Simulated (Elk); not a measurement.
La in Elk: convergence with swidth ev

Crystal: La.

```xyz
1
Lattice="-2.1238 2.1238 2.1238 2.1238 -2.1238 2.1238 2.1238 2.1238 -2.1238" Properties=species:S:1:pos:R:3 pbc="T T T"
La    0.0000    0.0000    0.0000
```

This isn't the form of La at room conditions, which is double hcp.

| Property | Result |
| --- | --- |
| Program | Elk 11.2.3 (patched build) |
| Task | convergence study |
| Functional | PBEsol |
| Potentials or basis | APW+lo |
| rgkmax | 8 |
| k mesh | 9 × 9 × 9 |
| Occupations | fermi-dirac, width 0.3 eV |
| Spin | no spin polarisation |

These are the settings of the first run; the series varies swidth ev, with any setting tied to it.

Hardware: 4 threads of Intel(R) Xeon(R) Processor @ 2.50GHz (Skylake/Cascade Lake), with other jobs on the host.

| swidth ev | energy less the tightest run, at zero smearing (meV/atom) | SCF cycles | CPU time (s) | peak memory (GiB) |
| --- | --- | --- | --- | --- |
| 0.3 eV | -29.78 | 16 | 32 | 0.1 |
| 0.2 eV | -22.72 | 16 | 32 | 0.1 |
| 0.15 eV | -16.42 | 16 | 32 | 0.11 |
| 0.1 eV | -9.37 | 16 | 30 | 0.1 |
| 0.05 eV | -3.32 | 16 | 23 | 0.09 |
| 0.025 eV | -0.86 | 16 | 22 | 0.09 |
| 0.01 eV | 0.00 | 16 | 21 | 0.1 |

Against the tightest run, the energy stays within 1 meV/atom from 0.025 eV on. Narrower smearing needs a denser k mesh, so at a fixed mesh the narrowest width isn't the most accurate. The tightest run that finished is the yardstick and may itself not be fully converged.

Caveat, for the tightest run too: some core charge leaks from the spheres. The run has no spin-orbit coupling, so splittings on La are missing.
